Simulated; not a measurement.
Superlattices of relaxed bulk Pt (Fm-3m, 15.64 Å³/atom, gap on the mesh 0.00 eV) and Rh in the same structure; m/n counts planes of the exchanged element, first for Pt. Cell and atoms are relaxed, and the formation energy counts from both relaxed end members.

These are results of DFT PBE, scalar-relativistic, plane waves, PAW, not measurements.

Settings: cutoff 420 eV, Γ-centred mesh 12×12×6 on the computed 4-atom cell, Gaussian smearing of 0.10 eV; no spin polarisation.

Start (2/2 along [001]):

```yaml
crystal:
  lattice:
    - [2.75781, 0.00000, 0.00000]
    - [0.00000, 2.75781, 0.00000]
    - [0.00000, 0.00000, 7.80026]
  atoms:
    - { symbol: Pt, position: [0.00000, 0.00000, 0.00000] }
    - { symbol: Pt, position: [0.50000, 0.50000, 0.25000] }
    - { symbol: Rh, position: [0.00000, 0.00000, 0.50000] }
    - { symbol: Rh, position: [0.50000, 0.50000, 0.75000] }
```

Problem. Give the relaxed structure and its energy.

Solution. The free energy falls by 27 meV/atom.

```
formation energy (meV/atom) : -20.4
volume (Å³/atom)            : 14.85
gap on the mesh (eV)        : 0
```

Relaxed structure:
```
CELL_PARAMETERS angstrom
2.75319 0.00000 0.00000
0.00000 2.75319 0.00000
0.00000 0.00000 7.83472
ATOMIC_POSITIONS crystal
Pt 0.00000 0.00000 0.99220
Pt 0.50000 0.50000 0.25780
Rh 0.00000 0.00000 0.50879
Rh 0.50000 0.50000 0.74121
```

Spin-orbit coupling is left out, which matters for the bands of heavy elements.

Small energy differences in metals hang on the k mesh (about 10 mJ/m² or 1 to 2 meV/atom on the mesh of the relaxation).

It took 44 s on 2 threads of Arm Neoverse V1, with other jobs on the host, peak memory 0.5 GiB.